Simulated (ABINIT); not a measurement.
# Ti2Sn (P6_3/mmc) in ABINIT: single point with LDA

Aim: the single point of Ti2Sn with LDA.

Program: ABINIT 10.8.3 (patched build). These are calculated values, not measurements. Logs are shortened: lines on timing, memory, paths and dates and some standing lists are left out, and cuts for length are marked. The log counts tension as positive stress, the text compression.

## (1) The crystal as given

The structure is hexagonal, space group P6_3/mmc (No. 194). Conventional cell: a = 4.653 Å, b = 4.653 Å, c = 5.700 Å, α = 90.00°, β = 90.00°, γ = 120.00°. Sn (site symmetry -6m2) is surrounded by 11 Ti at 2.69 to 3.04 Å. Ti (site symmetry -3m) has 8 Ti at 2.85 to 3.04 Å and 6 Sn at 3.04 Å as nearest neighbours. Ti (site symmetry -6m2) is surrounded by 5 Sn at 2.69 to 2.85 Å and 6 Ti at 3.04 Å.

## (2) Single point, LDA

File run.abi:

```
# Pseudopotentials
pp_dirpath "./"
pseudos "Sn.upf, Ti.upf"

# Structure
acell 4.653 4.653 5.7 Angstrom
rprim
     1.0000000000     0.0000000000     0.0000000000
    -0.5000000000     0.8660254038     0.0000000000
     0.0000000000     0.0000000000     1.0000000000
ntypat 2
znucl 50 22
natom 6
typat 1 1 2 2 2 2
xred
     0.6666666667     0.3333333333     0.7500000000
     0.3333333333     0.6666666667     0.2500000000
     0.0000000000     0.0000000000     0.5000000000
     0.0000000000     0.0000000000     0.0000000000
     0.6666666667     0.3333333333     0.2500000000
     0.3333333333     0.6666666667     0.7500000000

# Plane-wave basis
ecut 38.0

# k points
kptopt 1
ngkpt 5 5 4
nshiftk 1
shiftk 0.0 0.0 0.0

# Exchange and correlation
ixc 7

# Bands and occupations
nband 56
occopt 3
tsmear 0.00183747

# SCF cycle
nstep 100
tolvrs 1.0e-10

# Output
iomode 3
prtwf 0
prtden 0
prteig 0
prtebands 0
enunit 1
```

Potentials or basis: PseudoDojo NC SR LDA v0.4 stringent.

Started as:

```sh
$ mpirun --bind-to none -np 4 abinit run.abi > log 2>&1
```

run.abo:

```text
.Version 10.8.3 of ABINIT
 Symmetries : space group P6_3/m m c (#194); Bravais hP (primitive hexag.)
================================================================================
 Values of the parameters that define the memory need of the present run
     intxc =       0    ionmov =       0      iscf =       7    lmnmax =       6
     lnmax =       6     mgfft =      60  mpssoang =       3    mqgrid =    3001
     natom =       6  nloc_mem =       1    nspden =       1   nspinor =       1
    nsppol =       1      nsym =      24    n1xccc =    2501    ntypat =       2
    occopt =       3   xclevel =       1
       mpw =        8092          nfft =      150000          nkpt =          15
================================================================================
================================================================================

--------------------------------------------------------------------------------
------------- Echo of variables that govern the present computation ------------
--------------------------------------------------------------------------------
 -outvars: echo values of preprocessed input variables --------
            acell      8.7928956638E+00  8.7928956638E+00  1.0771438918E+01 Bohr
              amu      1.18710000E+02  4.78800000E+01
             ecut      3.80000000E+01 Hartree
           enunit           1
              ixc           7
         kptrlatt        5    0    0      0    5    0      0    0    4
          kptrlen      4.30857557E+01
            natom           6
            nband          56
            ngfft          50      50      60
             nkpt          15
            nstep         100
             nsym          24
           ntypat           2
           occopt           3
           prtden           0
        prtebands           0
           prteig           0
            prtwf           0
            rprim      1.0000000000E+00  0.0000000000E+00  0.0000000000E+00
                      -5.0000000000E-01  8.6602540380E-01  0.0000000000E+00
                       0.0000000000E+00  0.0000000000E+00  1.0000000000E+00
          spgroup         194
           tolvrs      1.00000000E-10
           tsmear      1.83747000E-03 Hartree
            typat      1  1  2  2  2  2
           xangst      2.3265000000E+00  1.3432054013E+00  4.2750000000E+00
                      -5.4346827215E-17  2.6864108026E+00  1.4250000000E+00
                       0.0000000000E+00  0.0000000000E+00  2.8500000000E+00
                       0.0000000000E+00  0.0000000000E+00  6.3282712404E-16
                       2.3265000000E+00  1.3432054013E+00  1.4250000000E+00
                      -5.4346827215E-17  2.6864108026E+00  4.2750000000E+00
            xcart      4.3964478319E+00  2.5382903393E+00  8.0785791883E+00
                      -1.0270061925E-16  5.0765806786E+00  2.6928597294E+00
                       0.0000000000E+00  0.0000000000E+00  5.3857194588E+00
                       0.0000000000E+00  0.0000000000E+00  1.1958699495E-15
                       4.3964478319E+00  2.5382903393E+00  2.6928597294E+00
                      -1.0270061925E-16  5.0765806786E+00  8.0785791883E+00
             xred      6.6666666667E-01  3.3333333333E-01  7.5000000000E-01
                       3.3333333333E-01  6.6666666667E-01  2.5000000000E-01
                       0.0000000000E+00  0.0000000000E+00  5.0000000000E-01
                       0.0000000000E+00  0.0000000000E+00  1.1102230246E-16
                       6.6666666667E-01  3.3333333333E-01  2.5000000000E-01
                       3.3333333333E-01  6.6666666667E-01  7.5000000000E-01
            znucl       50.00000   22.00000

================================================================================

 chkinp: Checking input parameters for consistency.

================================================================================
== DATASET  1 ==================================================================

--- !DatasetInfo
iteration_state: {dtset: 1, }
dimensions: {natom: 6, nkpt: 15, mband: 56, nsppol: 1, nspinor: 1, nspden: 1, mpw: 8092, }
cutoff_energies: {ecut:  38.0, pawecutdg:  -1.0, }
electrons: {nelect:   9.20000000E+01, charge:   0.00000000E+00, occopt:   3.00000000E+00, tsmear:   1.83747000E-03, }
meta: {optdriver: 0, ionmov: 0, optcell: 0, iscf: 7, paral_kgb: 0, }
...

 Exchange-correlation functional for the present dataset will be:
  LDA: Perdew-Wang 92 LSD fit to Ceperley-Alder data - ixc=7
[... 95 lines left out ...]
- [ -2.45043518E-28,  -1.08434961E-27,  -8.13737258E-32, ]
- [  4.89907604E-28,   1.03727153E-27,   1.62747452E-32, ]
force_length_stats: {min:   9.42599135E-29, max:   1.14714502E-27, mean:   4.64614163E-28, }
...

 Integrated electronic density in atomic spheres:
 ------------------------------------------------
 Atom  Sphere_radius  Integrated_density
    1        2.00000         18.58991272
    2        2.00000         18.58991272
    3        2.00000          9.53675131
    4        2.00000          9.53675131
    5        2.00000          9.57580920
    6        2.00000          9.57580920
================================================================================

 ----iterations are completed or convergence reached----

 Mean square residual over all n,k,spin=   11.200E-07; max=  47.838E-05
 reduced coordinates (array xred) for    6 atoms
       0.666666666667      0.333333333333      0.750000000000
       0.333333333333      0.666666666667      0.250000000000
       0.000000000000      0.000000000000      0.500000000000
       0.000000000000      0.000000000000      0.000000000000
       0.666666666667      0.333333333333      0.250000000000
       0.333333333333      0.666666666667      0.750000000000
 rms dE/dt=  2.5639E-27; max dE/dt=  6.4623E-27; dE/dt below (all hartree)
    1       0.000000000000     -0.000000000000      0.000000000000
    2       0.000000000000     -0.000000000000     -0.000000000000
    3      -0.000000000000      0.000000000000      0.000000000000
    4      -0.000000000000      0.000000000000      0.000000000000
    5       0.000000000000      0.000000000000      0.000000000000
    6      -0.000000000000     -0.000000000000      0.000000000000

 cartesian coordinates (angstrom) at end:
    1      2.32650000000000     1.34320540129380     4.27500000000000
    2     -0.00000000000000     2.68641080258760     1.42500000000000
    3      0.00000000000000     0.00000000000000     2.85000000000000
    4      0.00000000000000     0.00000000000000     0.00000000000000
    5      2.32650000000000     1.34320540129380     1.42500000000000
    6     -0.00000000000000     2.68641080258760     4.27500000000000

 cartesian forces (hartree/bohr) at end:
    1     -0.00000000000000     0.00000000000000    -0.00000000000000
    2     -0.00000000000000     0.00000000000000     0.00000000000000
    3      0.00000000000000    -0.00000000000000     0.00000000000000
    4      0.00000000000000    -0.00000000000000     0.00000000000000
    5     -0.00000000000000    -0.00000000000000    -0.00000000000000
    6      0.00000000000000     0.00000000000000     0.00000000000000
 frms,max,avg= 3.8205962E-28 1.0843496E-27   0.000E+00  0.000E+00  0.000E+00 h/b

 cartesian forces (eV/Angstrom) at end:
    1     -0.00000000000000     0.00000000000000    -0.00000000000000
    2     -0.00000000000000     0.00000000000000     0.00000000000000
    3      0.00000000000000    -0.00000000000000     0.00000000000000
    4      0.00000000000000    -0.00000000000000     0.00000000000000
    5     -0.00000000000000    -0.00000000000000    -0.00000000000000
    6      0.00000000000000     0.00000000000000     0.00000000000000
 frms,max,avg= 1.9646296E-26 5.5759499E-26   0.000E+00  0.000E+00  0.000E+00 e/A
 length scales=  8.792895663849  8.792895663849 10.771438917674 bohr
              =  4.653000000000  4.653000000000  5.700000000000 angstroms
 Fermi (or HOMO) energy (eV) =  11.20970   Average Vxc (eV)= -12.28650
 Eigenvalues (   eV  ) for nkpt=  15  k points:
 kpt#   1, nband= 56, wtk=  0.01000, kpt=  0.0000  0.0000  0.0000 (reduced coord)
-117.48933 -117.48855  -73.41647  -73.41615  -73.38835  -73.38835  -73.38809  -73.38809
 -45.11679  -45.10265  -44.97632  -44.93426  -21.85327  -21.82816  -21.75443  -21.75443
 -21.72021  -21.67260  -21.67260  -21.54929  -21.54929  -21.50681  -21.50681  -21.27896
  -9.86589   -9.86461   -9.82044   -9.82044   -9.79746   -9.79746   -9.79507   -9.79507
  -9.77530   -9.77530    1.12038    3.92447    6.91099    7.94029    7.94029    9.31698
   9.31698    9.79637    9.98252    9.98252   10.35608   10.35608   12.07366   12.07366
  12.44954   12.67103   13.18962   13.18968   13.20341   13.20346   13.59346   14.11523
 prteigrs : prtvol=0 or 1, do not print more k-points.

--- !EnergyTerms
iteration_state     : {dtset: 1, }
comment             : Components of total free energy in Hartree
kinetic             :  2.48502422836051E+02
hartree             :  1.81023407938321E+02
xc                  : -8.83667266221599E+01
Ewald energy        : -4.32382046477779E+02
psp_core            :  1.45925114914977E+01
local_psp           : -5.91608056200245E+02
non_local_psp       : -1.21994875273460E+01
internal            : -6.80437974561661E+02
'-kT*entropy'       : -1.42528548770460E-03
total_energy        : -6.80439399847149E+02
total_energy_eV     : -1.85156993262243E+04
band_energy         : -8.19933410633181E+01
...

 Cartesian components of stress tensor (hartree/bohr^3)
  sigma(1 1)=  3.07254830E-04  sigma(3 2)=  0.00000000E+00
  sigma(2 2)=  3.07254829E-04  sigma(3 1)=  0.00000000E+00
  sigma(3 3)=  5.29030374E-04  sigma(2 1)=  0.00000000E+00

-Cartesian components of stress tensor (GPa)         [Pressure= -1.1215E+01 GPa]
- sigma(1 1)=  9.03974919E+00  sigma(3 2)=  0.00000000E+00
- sigma(2 2)=  9.03974917E+00  sigma(3 1)=  0.00000000E+00
- sigma(3 3)=  1.55646110E+01  sigma(2 1)=  0.00000000E+00

== END DATASET(S) ==============================================================
================================================================================

 -outvars: echo values of variables after computation  --------
            acell      8.7928956638E+00  8.7928956638E+00  1.0771438918E+01 Bohr
           etotal     -6.8043939985E+02
            fcart     -1.2255166418E-28  1.1790237277E-28 -7.6491302248E-31
                      -1.2255166418E-28  1.1790237277E-28  7.9746251280E-31
                       5.9810475440E-32 -9.4466930912E-29  1.6274745159E-32
                       1.7943142632E-31 -9.4259741348E-29  1.6274745159E-32
                      -2.4504351788E-28 -1.0843496072E-27 -8.1373725796E-32
                       4.8990760433E-28  1.0372715340E-27  1.6274745159E-32
            rprim      1.0000000000E+00  0.0000000000E+00  0.0000000000E+00
                      -5.0000000000E-01  8.6602540380E-01  0.0000000000E+00
                       0.0000000000E+00  0.0000000000E+00  1.0000000000E+00
           strten      3.0725482999E-04  3.0725482925E-04  5.2903037401E-04
                       0.0000000000E+00  0.0000000000E+00  0.0000000000E+00
           xangst      2.3265000000E+00  1.3432054013E+00  4.2750000000E+00
                      -5.4346827215E-17  2.6864108026E+00  1.4250000000E+00
                       0.0000000000E+00  0.0000000000E+00  2.8500000000E+00
                       0.0000000000E+00  0.0000000000E+00  6.3282712404E-16
                       2.3265000000E+00  1.3432054013E+00  1.4250000000E+00
                      -5.4346827215E-17  2.6864108026E+00  4.2750000000E+00
             xred      6.6666666667E-01  3.3333333333E-01  7.5000000000E-01
                       3.3333333333E-01  6.6666666667E-01  2.5000000000E-01
                       0.0000000000E+00  0.0000000000E+00  5.0000000000E-01
                       0.0000000000E+00  0.0000000000E+00  1.1102230246E-16
                       6.6666666667E-01  3.3333333333E-01  2.5000000000E-01
                       3.3333333333E-01  6.6666666667E-01  7.5000000000E-01
 Calculation completed.
```

Wall time 2.6 min (4 MPI ranks of Arm Neoverse V2, shared host); peak memory 0.44 GiB.

Results:

```
Free energy                                           : -18515.6993 eV
Pressure                                              : -11.2 GPa
Band gap on the k mesh                                : none (metal or under the smearing width)
Valence electrons inside the program's atomic spheres : Sn 18.59; Ti 9.54, 9.58
```

Stress tensor (GPa, compression positive):
```
 -9.04   0.00   0.00
  0.00  -9.04   0.00
  0.00   0.00 -15.56
```
